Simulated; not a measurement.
## La on a Zr site in ZrO2, calculated

All numbers are calculated (PBE, collinear spin where a state has unpaired electrons to hold, no spin-orbit coupling; PAW set soft_2, 420 eV, k-mesh 2×2×2 shifted by half a step), not measured.

The relaxed host crystal (Kohn–Sham gap 3.65 eV over the whole zone):

```yaml
crystal:
  lattice:
    - [5.18957, 0.00000, -0.01199]
    - [0.00000, 5.24208, 0.00000]
    - [-0.89213, 0.00000, 5.30374]
  atoms:
    - { symbol: Zr, position: [0.72423, 0.95621, 0.78997] }
    - { symbol: Zr, position: [0.72423, 0.54379, 0.28997] }
    - { symbol: Zr, position: [0.27577, 0.45621, 0.71003] }
    - { symbol: Zr, position: [0.27577, 0.04379, 0.21003] }
    - { symbol: O, position: [0.06498, 0.17365, 0.85000] }
    - { symbol: O, position: [0.06498, 0.32635, 0.35000] }
    - { symbol: O, position: [0.54902, 0.25675, 0.02447] }
    - { symbol: O, position: [0.45098, 0.75675, 0.47553] }
    - { symbol: O, position: [0.54902, 0.24325, 0.52447] }
    - { symbol: O, position: [0.45098, 0.74325, 0.97553] }
    - { symbol: O, position: [0.93502, 0.67365, 0.65000] }
    - { symbol: O, position: [0.93502, 0.82635, 0.15000] }
```

Supercell of 24 atoms, rows of the matrix [[-1,0,-1],[1,1,0],[1,-1,0]] times the cell vectors; La on a Zr site at (0.724, 0.956, 0.790) in fractions of the cell above. Atoms are relaxed at the host's cell; charged cells sit in a uniform background. The cell loses 1 of its 8 Zr, so this is a heavily doped crystal.

Q: How does the lattice relax around the defect, and where do the electrons go?

A: Distances from the La atom (Å), by shell of the perfect crystal:

| shell | perfect crystal | charge 0 | charge -1 |
| --- | --- | --- | --- |
| 2 O | 2.07 (2.06 to 2.08) | 2.27 (2.26 to 2.28) | 2.26 (2.25 to 2.28) |
| 3 O | 2.17 | 2.39 (2.32 to 2.45) | 2.38 (2.32 to 2.43) |
| 2 O | 2.28 (2.27 to 2.30) | 2.42 (2.40 to 2.44) | 2.42 (2.40 to 2.43) |

```
charge  moment of the cell (μB)  moment on La (μB)  4f electrons on La  gap of the cell on the mesh (eV)                                carriers
     0                     1.00               0.02                 0.4                              0.03  in a band of the host or near its edge
    -1                     0.00               0.00                   –                              3.94                       none in the bands
```

On this mesh the host's own supercell has a gap of 3.85 eV.

At charge 0 a carrier lies in a band of the host or at its edge (levels aligned by the semicore states), so it isn't shown to be bound to the defect (semilocal functionals spread carriers too far and can miss a bound one), and no level is taken from that state.

No formation energy is given, since the neutral cell holds a carrier in a band.

Caveats: semilocal functionals make gaps too small, which shifts levels too; small supercell, so energies and levels can be off by tenths of an eV; only one start was made, so other minima are possible.

Time and hardware: 6 of the runs behind this took 1.3 to 95 s of wall time each (median 18 s), on 8 threads of Arm Neoverse V2. Among them: PBE single point (24 atoms), 1.3 s; PBE cell relaxation (12 atoms), 22 s; PBE relaxation (2 runs, 24 atoms), 14 to 81 s each; PBE phonon run, 95 s. Launch command: `dft run input.yaml --threads 8 --pin off --max-ram 16384MiB --backend cpu --events-out ev --progress --plain --runs-dir out`. Each time covers all that its run computed. The machines were shared, and the program was a development build.
